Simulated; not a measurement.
An input for Mg

We look at Mg: an experimental structure (space group P6_3/mmc), with 2 atoms per cell. Source: COD entry 9013055, which need not be the ambient phase.

Theory: DFT, PBEsol, PAW, plane waves, scalar-relativistic.

```yaml
crystal:
  lattice:
    - [3.20319889, 0.0, 0.0]
    - [-1.60159944, 2.77405161, 0.0]
    - [0.0, 0.0, 5.201]
  atoms:
    - { symbol: Mg, position: [0.33333333, 0.66666667, 0.25] }
    - { symbol: Mg, position: [0.66666667, 0.33333333, 0.75] }
hamiltonian:
  xc: pbesol
  pseudopotentials: { kind: paw }
basis:
  ecutwfc: 420
kpoints:
  mp_grid: { grid: [9, 9, 5] }
scf:
  occupations: { method: gaussian, width: 0.1 }
  lower_state_search: "off"
  algorithm: density_mixing
  max_iter: 60
  mixing: { algorithm: anderson, ndim: 8, beta: 1.2 }
output:
  forces: true
  stress: true
```

Command:
```sh
dft run input.yaml --threads 2 --pin off --max-ram 5120MiB --backend cpu --events-out ev --progress --plain --runs-dir out
```

Machine: 2 threads of Arm Neoverse V1 (shared host).

Q: Does the program run this input?

A: No, it refuses it: invalid value for `scf.mixing.beta`: must be finite and in (0, 1]; got 1.2

Q: What has to change?

A: The setting at fault is “Anderson, β 1.2, history 8”: with the default settings (MSR1 mixing, preconditioner none) the same cell converges in 6 iterations, with no gap on the k-mesh. Changes that cure it: β lowered to 0.3 (5 iterations).
